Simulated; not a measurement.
Input of a run:

File input.yaml:

```yaml
crystal:
  lattice:
    - [-3.2652766479, 3.2652766479, 2.0010586799]
    - [3.2652766479, -3.2652766479, 2.0010586799]
    - [3.2652766479, 3.2652766479, -2.0010586799]
  atoms:
    - { symbol: Au, position: [0.601544965, 0.204611735, 0.8061567] }
    - { symbol: Au, position: [0.795388265, 0.601544965, 0.39693323] }
    - { symbol: Au, position: [0.204611735, 0.398455035, 0.60306677] }
    - { symbol: Au, position: [0.398455035, 0.795388265, 0.1938433] }
    - { symbol: Mn, position: [0.0, 0.0, 0.0], spin: 4.0 }
hamiltonian:
  xc: blyp
  pseudopotentials: { kind: paw }
  dispersion: d3bj
magnetization:
  spin_polarized: true
kpoints:
  mp_grid: { grid: [8, 8, 8] }
scf:
  occupations: { method: fermi_dirac, width: 0.05 }
output:
  forces: true
  stress: true
relax:
  f_tol: 0.01
  max_steps: 40
  cell: { stress_tol: 0.05 }
```

Potentials or basis: built-in PAW.

The run is started by

```bash
$ dft run input.yaml --threads 2 --pin off --max-ram 5632MiB --backend cpu --events-out ev --progress --plain --runs-dir out
```

**Question.** Estimate the net moment.

**Answer.** 4.06 μB per cell.

**Question.** Predict the relaxed volume.

**Answer.** 16.90 Å³/atom.

**Question.** Predict the site moments.

**Answer.** Au +0.03; Mn +3.92 μB.

Forces in eV/Å, atoms in the order of the input:
```
Au  -0.003  0.002  0.000
Au   0.002  0.003  0.000
Au  -0.002 -0.003  0.000
Au   0.003 -0.002  0.000
Mn   0.000  0.000  0.000
```

Caveat: the plane-wave basis is chosen anew once the cell has moved, so the energies of steps on either side of that aren't comparable; the PAW data sets come from PBE, with cores solved anew for the run's functional, which leaves a small shift of forces and pressure. The run has no spin-orbit coupling, so splittings on Au are missing.

Time and hardware: the BLYP+D3(BJ) cell relaxation behind this (5 atoms in its input) took 88 s (wall time) on 2 threads of AMD EPYC 7R13 (Zen 3), with a peak memory of 0.85 GiB. The host was shared, and the program was a development build.
